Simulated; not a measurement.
Wanted: the native input for a run.

```yaml
Task: phonons
Functional: PBEsol
Potentials_or_basis: built-in PAW
Cutoff: "420 eV (not typed: the program's choice for these potentials)"
k_mesh: 7 × 7 × 7
Occupations: fermi-dirac, width 0.05 eV
Spin: no spin polarisation
```

Crystal: AlAs.

```
As Al
1.0
     0.00000    2.64846    2.64846
     2.64846    0.00000    2.64846
     2.64846    2.64846    0.00000
As Al
1 1
Direct
  0.00000 0.00000 0.00000
  0.50000 0.50000 0.50000
```

Measurements of this composition are mostly on another form, of space group No. 216.

One way to write it, as run:

input.yaml

```yaml
crystal:
  lattice:
    - [0.0, 2.648456, 2.648456]
    - [2.648456, 0.0, 2.648456]
    - [2.648456, 2.648456, 0.0]
  atoms:
    - { symbol: As, position: [0.0, 0.0, 0.0] }
    - { symbol: Al, position: [0.5, 0.5, 0.5] }
hamiltonian:
  xc: pbesol
  pseudopotentials: { kind: paw }
kpoints:
  mp_grid: { grid: [7, 7, 7] }
scf:
  occupations: { method: fermi_dirac, width: 0.05 }
phonons:
  method: dfpt
```

Potentials or basis: built-in PAW.

Run with:

```sh
$ dft run input.yaml --threads 2 --pin off --max-ram 5632MiB --backend cpu --events-out ev --progress --plain --runs-dir out
```

Results of the run:

* Band gap on the k mesh: none (metal or under the smearing width)
* Highest phonon frequency at Γ: 175 cm⁻¹

Wall time 3.1 s on 2 threads of Arm Neoverse V2, with other jobs on the host, peak memory 0.37 GiB.
